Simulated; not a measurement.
Ti3Ni:

```
Ni Ti
1.0
     3.93518    0.00000    0.00000
     0.00000    3.93518    0.00000
     0.00000    0.00000    3.93518
Ni Ti
1 3
Cartesian
  0.0000 0.0000 0.0000
  1.9676 1.9676 0.0000
  1.9676 0.0000 1.9676
  0.0000 1.9676 1.9676
```

The cell comes from a database or a generator and needn't be the stable form of this composition.

Base run:

| Property | Result |
| --- | --- |
| Program | unnamed code |
| Functional | LDA |
| Potentials or basis | all-electron LAPW, scalar-relativistic |
| Cutoff | 221 eV |
| Density cutoff | 886 eV |
| Basis error allowed | 0.002 eV/atom |
| k mesh | 7 × 7 × 7 |
| Occupations | fermi-dirac, width 0.05 eV |
| Spin | collinear spin, ferromagnetic start |
| Starting moments | [1.0, 1.0, 1.0, 1.0] μB |

Its results: pressure -10.0 GPa; net moment 0.00 μB per cell.

Problem. The run is repeated on the same cell with these changes: functional from LDA to r2SCAN. What comes out?

Solution. Pressure -0.8 GPa; net moment 1.48 μB per cell; site moments Ni +0.15; Ti +0.39 μB.

Not every run made on this cell is shown here.

Wall-clock times with 4 atoms in the input: LDA band structure, 13 s; r2SCAN band structure, 26 s. They ran on 4 threads of Arm Neoverse V1. The times give a sense of scale, and aren't a controlled comparison. The hosts were shared, and the program was a development build.
